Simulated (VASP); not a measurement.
Crystal: TiSe2.

```
Se Ti
1.0
     3.53600    0.00000    0.00000
    -1.76800    3.06227    0.00000
     0.00000    0.00000    6.00400
Se Ti
2 1
Cartesian
  1.7680 1.0208 4.4718
  0.0000 2.0415 1.5322
  0.0000 0.0000 0.0000
```

| Quantity | Value |
| --- | --- |
| Program | VASP 6.6.1 |
| Task | relaxation of cell and atoms |
| Functional | PBE |
| Potentials or basis | VASP PAW PBE potentials, release 54 (Se, Ti_sv) |
| Cutoff | 600 eV |
| k mesh | 9 × 9 × 5 |
| Occupations | fermi-dirac, width 0.05 eV |
| Spin | no spin polarisation |

At the start: pressure 1.5 GPa; volume 21.67 Å³/atom.

Problem. Where does the relaxation end?

Solution. Over 19 steps the energy falls by 9.9 meV/atom and the volume is 24.05 Å³/atom (+11.0 %); space group P-3m1 (No. 164, to 0.05 Å).

The path:
| step | energy change (eV) | largest force (eV/Å) | pressure (GPa) | volume (Å³) |
| --- | --- | --- | --- | --- |
| 1 | 0.0000 | 0.0896 | 1.53 | 65.01 |
| 2 | -0.0033 | 0.2861 | -1.03 | 66.98 |
| 3 | -0.0064 | 0.1360 | -0.03 | 66.16 |
| 4 | -0.0088 | 0.1302 | 0.01 | 66.35 |
| 5 | -0.0144 | 0.1157 | 0.14 | 66.92 |
| 6 | -0.0208 | 0.0861 | 0.43 | 68.02 |
| 7 | -0.0168 | 0.0091 | 1.64 | 70.13 |
| 8 | -0.0219 | 0.0408 | 0.64 | 68.88 |
| 9 | -0.0243 | 0.0750 | 0.41 | 69.54 |
| 10 | -0.0265 | 0.1748 | -0.54 | 71.52 |
| 11 | -0.0281 | 0.1291 | -0.45 | 71.94 |
| 12 | -0.0293 | 0.0196 | -0.33 | 72.95 |
| 13 | -0.0294 | 0.0379 | -0.42 | 72.78 |
| 14 | -0.0293 | 0.0614 | -0.46 | 72.57 |
| 15 | -0.0298 | 0.0089 | -0.13 | 72.16 |
| 16 | -0.0298 | 0.0131 | 0.10 | 71.99 |
| 17 | -0.0298 | 0.0036 | 0.09 | 72.07 |
| 18 | -0.0298 | 0.0032 | 0.06 | 72.11 |
| 19 | -0.0298 | 0.0059 | 0.03 | 72.14 |

Final structure:
```
Se Ti
1.0
     3.54303    0.00000    0.00000
    -1.77152    3.06836    0.00000
     0.00000    0.00000    6.63572
Se Ti
2 1
Direct
  0.66667 0.33333 0.76668
  0.33333 0.66667 0.23332
  0.00000 0.00000 0.00000
```

Caveat: this functional lacks dispersion, which binds the layers, so the pressure and a relaxed spacing across them are unreliable; the volume moved by +11 % from the deposited cell, more than functionals usually miss.

The PBE cell relaxation behind this (3 atoms in its input) took 9.7 min (wall time) on one MPI rank of Intel Xeon 6975P-C (Granite Rapids). Command: `mpirun -np 1 vasp_std > vasp.out`. The host was shared with other jobs, which can slow a run.
